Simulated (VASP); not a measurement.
Crystal: BaAlSiH.

```
CELL_PARAMETERS angstrom
4.33423 0.00000 0.00000
-2.16711 3.75355 0.00000
0.00000 0.00000 5.26255
ATOMIC_POSITIONS crystal
Ba 0.00000 0.00000 0.00044
Al 0.66667 0.33333 0.46525
Si 0.33333 0.66667 0.54231
H 0.66667 0.33333 0.13491
```

The cell comes from a database or a generator and needn't be the stable form of this composition.

Base run:

```yaml
Program: VASP 6.6.1
Functional: BLYP
Potentials_or_basis: VASP PAW PBE potentials, release 64 (Ba_sv, Al, Si, H)
Cutoff: 520 eV
k_mesh: 5 × 5 × 3
Occupations: gaussian, width 0.01 eV
Spin: no spin polarisation
```

Its results: band gap on the k mesh 1.22 eV, indirect (least direct gap 1.48 eV); pressure 2.4 GPa; largest force 0.121 eV/Å.

Problem. The run is repeated on the same cell with these changes: functional from BLYP to revPBE. What comes out?

Solution. Band gap on the k mesh 1.15 eV, indirect (least direct gap 1.46 eV); pressure 1.0 GPa; largest force 0.023 eV/Å.

Caveats: the PAW data sets were made with another functional, which shifts forces and pressure a little; spin-orbit coupling is left out, which moves the levels of the heavy elements; an odd mesh through Γ misses points on the zone boundary, where band edges often lie.

Wall-clock times with 4 atoms in the input: revPBE single point, 18 s; BLYP single point, 27 s. They ran on one MPI rank of Intel Xeon Platinum 8488C (Sapphire Rapids). Launch command: `mpirun -np 1 vasp_std > vasp.out`. Each time covers all that its run computed. The hosts were shared with other jobs.
